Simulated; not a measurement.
**PbS: the effect of functional**

Crystal: PbS.

```
Pb S
1.0
     2.03749   -5.86899    0.00000
     2.03749    5.86899    0.00000
     0.00000    0.00000    4.19196
Pb S
2 2
Direct
  0.13056 0.86944 0.25000
  0.86944 0.13056 0.75000
  0.35480 0.64520 0.25000
  0.64520 0.35480 0.75000
```

Measurements of this composition are mostly on another form, of space group No. 225.

The cell isn't the ideal one: volume scaled by 0.94.

Alike in all runs:

| Property | Result |
| --- | --- |
| Program | unnamed code |
| Task | single point |
| Potentials or basis | all-electron LAPW, scalar-relativistic |
| Cutoff | 211 eV (chosen from the basis error) |
| Basis error allowed | 0.002 eV/atom |
| k mesh | 7 × 7 × 6 |
| Occupations | fermi-dirac, width 0.05 eV |
| Spin | no spin polarisation |

| functional | gap on the mesh (eV) | pressure (GPa) | largest force (eV/Å) |
| --- | --- | --- | --- |
| LDA | 0.98 | -0.1 | 0.28 |
| PBEsol | ? | ? | ? |
| r2SCAN | 1.38 | 3.9 | 0.41 |

Question: What does the run with functional PBEsol give?

Answer: gap on the mesh 1.02 eV; pressure 1.7 GPa; largest force 0.37 eV/Å.

Caveats: spin-orbit coupling is left out, which as a rule narrows the gap of such compounds by several tenths of an eV; an odd mesh through Γ misses points on the zone boundary, where band edges often lie.

Wall-clock times with 4 atoms in the input: LDA single point, 31 s; PBEsol single point, 32 s; r2SCAN single point, 34 s. They ran on 2 threads of Arm Neoverse V1. Launch command: `dft run input.yaml --threads 2 --pin off --max-ram 6144MiB --backend cpu --events-out ev --progress --plain --runs-dir out`. This isn't a like-for-like benchmark. The hosts were shared with other jobs. The program was a development build.
